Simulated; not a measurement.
## Ca2P2H4O9: which input changes reach the field gradients?

Cell: an entry of the Crystallography Open Database (COD), ions relaxed with PBE at fixed cell.

```cif
data_Ca2P2H4O9
_symmetry_space_group_name_H-M 'P-1'
_symmetry_Int_Tables_number 2
_cell_length_a 6.6910
_cell_length_b 7.3650
_cell_length_c 8.2870
_cell_angle_alpha 84.990
_cell_angle_beta 77.040
_cell_angle_gamma 72.730
loop_
_atom_site_label
_atom_site_type_symbol
_atom_site_symmetry_multiplicity
_atom_site_Wyckoff_symbol
_atom_site_fract_x
_atom_site_fract_y
_atom_site_fract_z
Ca1 Ca 2 i 0.6896 0.7506 0.5075
Ca3 Ca 2 i 0.7359 0.1425 0.7589
H5 H 2 i 0.6980 0.5886 0.1359
H7 H 2 i 0.6724 0.7738 0.0236
H9 H 2 i 0.6779 0.5549 0.8596
H11 H 2 i 0.9020 0.4863 0.7434
P13 P 2 i 0.7408 0.0084 0.1882
P15 P 2 i 0.8352 0.2886 0.3538
O17 O 2 i 0.8250 0.4988 0.3142
O19 O 2 i 0.7485 0.9788 0.0077
O21 O 2 i 0.7484 0.4989 0.7490
O23 O 2 i 0.6086 0.6664 0.0601
O25 O 2 i 0.7756 0.2185 0.1924
O27 O 2 i 0.6594 0.2629 0.5011
O29 O 2 i 0.9116 0.8634 0.2654
O31 O 2 i 0.5209 0.0113 0.3013
O33 O 2 i 0.0602 0.1695 0.3694
```

One atom of each set is listed.

Reference run. The numbers come from a DFT calculation (PBE, plane waves and PAW, scalar-relativistic, 420 eV cutoff, Γ-centred 3×3×3 k-points, Fermi–Dirac smearing 0.02 eV).

It gives V_zz (10²¹ V/m²) O25 12.18 (η 0.64), P15 5.39 (η 0.09), H5 3.27 (η 0.10), among others. Each of these runs changes the input as listed (caps on SCF iterations aside):

A. basis.ecutwfc: not typed → 40.4 Ry; basis.ecutrho_ratio: not typed → 6
B. basis.xc_grid: not typed → 2; scf.occupations.method: fermi_dirac → gaussian; scf.occupations.width: 0.02 → 0.1; accuracy: not typed → low

**Question.** How does each run end, and how far do the gradients move?

**Answer.** 

```csv
run,O25 V_zz (η),P15 V_zz (η),H5 V_zz (η),"largest change of a gradient tensor, all atoms",note
A,12.20 (0.64),5.39 (0.09),3.24 (0.10),0.03,converged
B,12.18 (0.64),5.39 (0.09),3.27 (0.10),0.00,converged
```

Run A moves them most, on H9 (V_zz from 3.13 to 3.10); against its own size the tensor moves most on H7 among sites above 0.3 (by 0.03, V_zz from 2.87 to 2.84).

Run A changes basis.ecutwfc, basis.ecutrho_ratio together, so the table can't tell their shares apart.

On the reference run: The lattice is static: at room temperature water may turn and average the couplings of its hydrogen.

Time and hardware: 3 timed runs behind this (inputs of 34 atoms) took 41 s to 3.5 min of wall time each, on one thread of Intel Xeon 6975P-C (Granite Rapids). Launch command: `dft run input.yaml --threads 1 --pin off --max-ram 3072MiB --backend cpu --events-out ev --progress --plain --runs-dir out`. The hosts were shared with other jobs. The program was a development build.
